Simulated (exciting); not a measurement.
# TiSe2 (P-3m1) in exciting: a series of runs

The runs below take TiSe2 through single point, with PBE.

The COD entry that gives the cell may itself be a prediction, so a difference from it is no test against experiment.

Program: exciting sodium. These are calculated values, not measurements. Logs are shortened: lines on timing, memory, paths and dates and some standing lists are left out, and cuts for length are marked.

### Step 1. The crystal as given

It takes space group P-3m1 (No. 164, trigonal). Conventional cell: a = 3.536 Å, b = 3.536 Å, c = 6.004 Å, α = 90.00°, β = 90.00°, γ = 120.00°. Se (site symmetry 3m) has 3 Ti at 2.55 Å as nearest neighbours. Around Ti (site symmetry -3m) lie 6 Se at 2.55 Å.

### Step 2. Single point, PBE

Input file input.xml:

```xml
<input>
  <title>TiSe2</title>
  <structure speciespath="./" tshift="false">
    <crystal scale="1">
      <basevect>6.682071576677 0.000000000000 0.000000000000</basevect>
      <basevect>-3.341035788338 5.786843735342 0.000000000000</basevect>
      <basevect>0.000000000000 0.000000000000 11.345915652253</basevect>
    </crystal>
    <species speciesfile="Se.xml" rmt="2">
      <atom coord="0.666666666700 0.333333333300 0.744800000000"/>
      <atom coord="0.333333333300 0.666666666700 0.255200000000"/>
    </species>
    <species speciesfile="Ti.xml" rmt="2">
      <atom coord="0.000000000000 0.000000000000 0.000000000000"/>
    </species>
  </structure>
  <groundstate do="fromscratch" ngridk="9 9 5" rgkmax="9" gmaxvr="14" lmaxapw="10" lmaxmat="10" lmaxvr="8" xctype="GGA_PBE" stype="Gaussian" swidth="0.00040424" nempty="16" ValenceRelativity="iora*" epsengy="1e-05" epspot="1e-05" maxscl="60" tforce="true" outputlevel="low"/>
</input>
```

Potentials or basis: all-electron LAPW+lo, shipped species files, valence relativity iora*.

The run is started by

```sh
$ OMP_NUM_THREADS=1 exciting_smp
```

INFO.OUT:

```text
================================================================================
EXCITING SODIUM started
[... 10 lines left out ...]

 Lattice vectors (cartesian) :
      6.6820715767      0.0000000000      0.0000000000
     -3.3410357883      5.7868437353      0.0000000000
      0.0000000000      0.0000000000     11.3459156523

 Reciprocal lattice vectors (cartesian) :
      0.9403049990      0.5428853443     -0.0000000000
      0.0000000000      1.0857706886      0.0000000000
      0.0000000000     -0.0000000000      0.5537838901

 Unit cell volume                           :     438.7250468999
 Brillouin zone volume                      :       0.5653887673

 Species :    1 (Se)
     parameters loaded from                 :    Se.xml
     name                                   :    selenium

     atomic positions (lattice) :
       1 :   0.66666667  0.33333333  0.74480000
       2 :   0.33333333  0.66666667  0.25520000

 Species :    2 (Ti)
     parameters loaded from                 :    Ti.xml
     name                                   :    titanium

     atomic positions (lattice) :
       1 :   0.00000000  0.00000000  0.00000000

 Total number of atoms per unit cell        :       3

 Spin treatment                             :    spin-unpolarised

 Number of Bravais lattice symmetries       :      24
 Number of crystal symmetries               :      12

 k-point grid                               :       9    9    5
 Total number of k-points                   :      50
 k-point set is reduced with crystal symmetries

 R^MT_min * |G+k|_max (rgkmax)              :       9.00000000

 G-vector grid sizes                        :      30    30    54
 Total number of G-vectors                  :   20301

 Total nuclear charge                       :     -90.00000000
 Total electronic charge                    :      90.00000000

 Number of empty states                     :      16
 Total number of valence states             :      39

 Exchange-correlation type                  :      20
     Perdew-Burke-Ernzerhof, Phys. Rev. Lett. 77, 3865 (1996)
     Generalised gradient approximation (GGA)

 Smearing scheme                            :    Gaussian
 Smearing width                             :       0.00040424

++++++++++++++++++++++++++++++++++++++++++++++++++++++++++++++++++++++++++++++++
+ Ending initialization                                                        +
++++++++++++++++++++++++++++++++++++++++++++++++++++++++++++++++++++++++++++++++

********************************************************************************
* Groundstate module started                                                   *
********************************************************************************
 Output level for this task is set to low

++++++++++++++++++++++++++++++++++++++++++++++++++++++++++++++++++++++++++++++++
[... 5 lines left out ...]
+ SCF iteration number :    1                                                  +
++++++++++++++++++++++++++++++++++++++++++++++++++++++++++++++++++++++++++++++++
 Total energy                               :     -5715.10014251
 _______________________________________________________________
 Fermi energy                               :         0.22983206
 DOS at Fermi energy (states/Ha/cell)       :         0.01693675
 Electron charge: Core leakage              :         0.00159267

++++++++++++++++++++++++++++++++++++++++++++++++++++++++++++++++++++++++++++++++
+ SCF iteration number :    2                                                  +
++++++++++++++++++++++++++++++++++++++++++++++++++++++++++++++++++++++++++++++++
 Total energy                               :     -5715.54752144
 _______________________________________________________________
 Fermi energy                               :         0.22064800
 DOS at Fermi energy (states/Ha/cell)       :        80.46456416
 Electron charge: Core leakage              :         0.00159965

 RMS change in effective potential (target) :  0.511384E-01  ( 0.100000E-04)
 Absolute change in total energy   (target) :  0.447379      ( 0.100000E-04)
 Charge distance                   (target) :  0.943951E-02  ( 0.100000E-04)
 Abs. change in max-nonIBS-force   (target) :   1.08718      ( 0.500000E-04)

++++++++++++++++++++++++++++++++++++++++++++++++++++++++++++++++++++++++++++++++
+ SCF iteration number :    3                                                  +
++++++++++++++++++++++++++++++++++++++++++++++++++++++++++++++++++++++++++++++++
 Total energy                               :     -5714.44360427
 _______________________________________________________________
 Fermi energy                               :         0.22888381
 DOS at Fermi energy (states/Ha/cell)       :        60.82266958
 Electron charge: Core leakage              :         0.00159620

 RMS change in effective potential (target) :  0.326569E-01  ( 0.100000E-04)
 Absolute change in total energy   (target) :   1.10392      ( 0.100000E-04)
 Charge distance                   (target) :  0.728650E-02  ( 0.100000E-04)
 Abs. change in max-nonIBS-force   (target) :   1.00774      ( 0.500000E-04)

++++++++++++++++++++++++++++++++++++++++++++++++++++++++++++++++++++++++++++++++
+ SCF iteration number :    4                                                  +
++++++++++++++++++++++++++++++++++++++++++++++++++++++++++++++++++++++++++++++++
 Total energy                               :     -5715.27014542
 _______________________________________________________________
 Fermi energy                               :         0.23144078
 DOS at Fermi energy (states/Ha/cell)       :        60.76784347
 Electron charge: Core leakage              :         0.00158420
[... 155 lines left out ...]
 RMS change in effective potential (target) :  0.239238E-07  ( 0.100000E-04)
 Absolute change in total energy   (target) :  0.170288E-04  ( 0.100000E-04)
 Charge distance                   (target) :  0.905917E-08  ( 0.100000E-04)
 Abs. change in max-nonIBS-force   (target) :  0.304881E-06  ( 0.500000E-04)

++++++++++++++++++++++++++++++++++++++++++++++++++++++++++++++++++++++++++++++++
+ SCF iteration number :   16                                                  +
++++++++++++++++++++++++++++++++++++++++++++++++++++++++++++++++++++++++++++++++
 Total energy                               :     -5714.41453027
 _______________________________________________________________
 Fermi energy                               :         0.23016669
 DOS at Fermi energy (states/Ha/cell)       :        30.83438472
 Electron charge: Core leakage              :         0.00159206

 RMS change in effective potential (target) :  0.639808E-08  ( 0.100000E-04)
 Absolute change in total energy   (target) :  0.381561E-05  ( 0.100000E-04)
 Charge distance                   (target) :  0.478302E-08  ( 0.100000E-04)
 Abs. change in max-nonIBS-force   (target) :  0.848092E-07  ( 0.500000E-04)

++++++++++++++++++++++++++++++++++++++++++++++++++++++++++++++++++++++++++++++++
+ SCF iteration number :   17                                                  +
++++++++++++++++++++++++++++++++++++++++++++++++++++++++++++++++++++++++++++++++
 Total energy                               :     -5714.41453031
 _______________________________________________________________
 Fermi energy                               :         0.23016669
 DOS at Fermi energy (states/Ha/cell)       :        30.83435112
 Electron charge: Core leakage              :         0.00159206

 RMS change in effective potential (target) :  0.805568E-09  ( 0.100000E-04)
 Absolute change in total energy   (target) :  0.420905E-07  ( 0.100000E-04)
 Charge distance                   (target) :  0.886917E-09  ( 0.100000E-04)
 Abs. change in max-nonIBS-force   (target) :  0.445954E-07  ( 0.500000E-04)

++++++++++++++++++++++++++++++++++++++++++++++++++++++++++++++++++++++++++++++++
| Convergency criteria checked for the last 2 iterations                       +
| Convergence targets achieved. Performing final SCF iteration                 +
++++++++++++++++++++++++++++++++++++++++++++++++++++++++++++++++++++++++++++++++
 Total energy                               :     -5714.41453034
 _______________________________________________________________
 Fermi energy                               :         0.23016669
 DOS at Fermi energy (states/Ha/cell)       :        30.83435555
 Electron charge: Core leakage              :         0.00159206

++++++++++++++++++++++++++++++++++++++++++++++++++++++++++++++++++++++++++++++++
+ Self-consistent loop stopped                                                 +
++++++++++++++++++++++++++++++++++++++++++++++++++++++++++++++++++++++++++++++++
 STATE.OUT is written

--------------------------------------------------------------------------------
- Writing atomic positions and forces                                          -
--------------------------------------------------------------------------------

 Atomic positions (lattice) :
 atom     1  Se  :     0.66666667    0.33333333    0.74480000
 atom     2  Se  :     0.33333333    0.66666667    0.25520000
 atom     3  Ti  :     0.00000000    0.00000000    0.00000000

 Total atomic forces including IBS (cartesian) :
 atom     1  Se  :    -0.00000000    0.00000000   -0.00154521
 atom     2  Se  :     0.00000000    0.00000000    0.00154521
 atom     3  Ti  :     0.00000000   -0.00000000   -0.00000000

 Atomic force components including IBS (cartesian) :
 atom     1  Se  :     0.00000000    0.00000000   -0.35791996   HF force
                 :    -0.00000000    0.00000000    0.35119321   core correction
                 :     0.00000000   -0.00000000    0.00518154   IBS correction
 atom     2  Se  :    -0.00000000   -0.00000000    0.35791996   HF force
                 :     0.00000000    0.00000000   -0.35119321   core correction
                 :    -0.00000000    0.00000000   -0.00518154   IBS correction
 atom     3  Ti  :     0.00000000    0.00000000   -0.00000000   HF force
                 :     0.00000000   -0.00000000   -0.00000000   core correction
                 :     0.00000000    0.00000000    0.00000000   IBS correction

********************************************************************************
[... 7 lines left out ...]
| EXCITING SODIUM stopped                                                      =
================================================================================
```

Run time: 11 min. Hardware: 1 thread of Arm Neoverse V2, shared host; peak memory 0.18 GiB.

Results:

- Free energy: -155497.1410 eV
- Largest force: 0.079 eV/Å
- Band gap on the k mesh: none (metal or under the smearing width)

Forces in eV/Å, atoms in the order of the input:
```
Se   0.000  0.000 -0.079
Se   0.000  0.000  0.079
Ti   0.000  0.000  0.000
```

### Step 3. Single point, PBE

Input file input.xml:

```xml
<input>
  <title>TiSe2</title>
  <structure speciespath="./" tshift="false">
    <crystal scale="1">
      <basevect>6.682071576677 0.000000000000 0.000000000000</basevect>
      <basevect>-3.341035788338 5.786843735342 0.000000000000</basevect>
      <basevect>0.000000000000 0.000000000000 11.345915652253</basevect>
    </crystal>
    <species speciesfile="Se.xml" rmt="2">
      <atom coord="0.666666666700 0.333333333300 0.744800000000"/>
      <atom coord="0.333333333300 0.666666666700 0.255200000000"/>
    </species>
    <species speciesfile="Ti.xml" rmt="2">
      <atom coord="0.000000000000 0.000000000000 0.000000000000"/>
    </species>
  </structure>
  <groundstate do="fromscratch" ngridk="9 9 5" rgkmax="9" gmaxvr="14" lmaxapw="10" lmaxmat="10" lmaxvr="8" xctype="GGA_PBE" stype="Gaussian" swidth="0.00044099" nempty="16" ValenceRelativity="iora*" epsengy="1e-05" epspot="1e-05" maxscl="60" tforce="true" outputlevel="high"/>
  <properties>
    <chargedensityplot>
      <plot3d>
        <box grid="18 18 31">
          <origin coord="0 0 0"/>
          <point coord="1 0 0"/>
          <point coord="0 1 0"/>
          <point coord="0 0 1"/>
        </box>
      </plot3d>
    </chargedensityplot>
    <elfplot>
      <plot3d>
        <box grid="18 18 31">
          <origin coord="0 0 0"/>
          <point coord="1 0 0"/>
          <point coord="0 1 0"/>
          <point coord="0 0 1"/>
        </box>
      </plot3d>
    </elfplot>
    <exccplot>
      <plot3d>
        <box grid="18 18 31">
          <origin coord="0 0 0"/>
          <point coord="1 0 0"/>
          <point coord="0 1 0"/>
          <point coord="0 0 1"/>
        </box>
      </plot3d>
    </exccplot>
  </properties>
</input>
```

Potentials or basis: all-electron LAPW+lo, shipped species files, valence relativity iora*.

The run is started by

```sh
$ OMP_NUM_THREADS=1 exciting_smp
```

Wall time 12 min (1 thread of Arm Neoverse V2, shared host); peak memory 0.18 GiB.

The run converged. Its results:

| Quantity | Value |
| --- | --- |
| Free energy | -155497.1410 eV |
| Largest force | 0.079 eV/Å |
| Band gap on the k mesh | none (metal or under the smearing width) |
| All electrons inside the program's atomic spheres | Se 31.25; Ti 19.45 (radii Se 2.0, Ti 2.0 bohr) |

Forces on the atoms (eV/Å):
```
Se   0.000  0.000 -0.079
Se   0.000  0.000  0.079
Ti   0.000  0.000  0.000
```

Levels at points of the mesh, in eV from the Fermi level:
| k point | band 19 | band 20 | band 21 | band 22 | band 23 | band 24 | band 25 | band 26 |
| --- | --- | --- | --- | --- | --- | --- | --- | --- |
| (0.00, 0.00, 0.00) | -2.35 | 0.14 | 0.43 | 0.43 | 0.43 | 0.43 | 0.62 | 3.28 |
